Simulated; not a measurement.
Space group Pm-3m (No. 221). a = 3.605 Å, b = 3.605 Å, c = 3.605 Å, α = 90.00°, β = 90.00°, γ = 90.00°
```json
{"atom": "Ti", "site": "1a", "symmetry": "m-3m", "x": "0.0000", "y": "0.0000", "z": "0.0000"}
{"atom": "Co", "site": "3c", "symmetry": "4/mm.m", "x": "0.0000", "y": "0.5000", "z": "0.5000"}
```

Equation of state of this TiCo₃ structure (not necessarily the ground state), with shape and atoms relaxed at each volume where symmetry leaves them free. It has no gap at any of these volumes. The calculation used DFT PBE, scalar-relativistic, plane waves, PAW.

Plane waves to 420 eV, a k mesh through Γ of 12×12×12 on the computed 4-atom cell and Gaussian smearing (0.10 eV); collinear spin.

```tsv
V (Å³/atom)	E − E(largest V) (meV/atom)	P (GPa)
10.305	42.04	28.19
10.656	-8.06	17.88
11.007	-37.44	9.18
11.359	-53.60	6.27
11.710	-60.46	0.00
12.061	-54.25	-5.44
12.413	-37.05	-10.05
12.881	0.00	-15.09
```

Task: Does one Birch–Murnaghan curve describe these points?

Result: Not well: the fit leaves 1.01 meV/atom rms, which suggests a change of structure or state along the series.

Wall-clock times with 4 atoms in the input, where recorded: PBE single point (7 runs), 53 s to 2.7 min each on one thread of AMD EPYC (Zen 3); PBE cell relaxation, 2.1 min on one thread of AMD EPYC 7R43 (Zen 3). Each time covers all that its run computed. The hosts were shared, so the times are rough. The program was a development build.
